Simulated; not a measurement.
A plane-wave DFT run (scalar-relativistic PAW potentials unless the input names others): input and command.

```yaml
crystal:
  lattice:
    - [2.7200250912, 0.0, 0.0]
    - [-1.3600125456, 2.3556108279, 0.0]
    - [0.0, 0.0, 4.2967694967]
  atoms:
    - { symbol: Ru, position: [0.3333333333, 0.6666666667, 0.25], spin: 2.0 }
    - { symbol: Ru, position: [0.6666666667, 0.3333333333, 0.75] }
basis:
  ecutwfc: 420
kpoints:
  mp_grid: { grid: [18, 18, 10] }
hamiltonian:
  xc: lda
scf:
  occupations: { method: gaussian, width: 0.1 }
  max_iter: 60
output:
  forces: true
  eigenvalues: true
  stress: true
```

```bash
dft run input.yaml --threads 1 --pin off --max-ram 2560MiB --backend cpu --events-out ev --progress --plain --runs-dir out
```

Question: What is wrong with this input?

Answer: The program refuses it, because of a moment without spin polarisation (crystal.atoms[0].spin: not typed → 2.0). Without that key it is accepted.

Abridged log:
```
Error: inconsistent input (magnetization.spin_polarized): false but per-atom `spin:`, `per_species`, `initial_magnetization`, `magnetic_field`, or `spin_locking` is set
```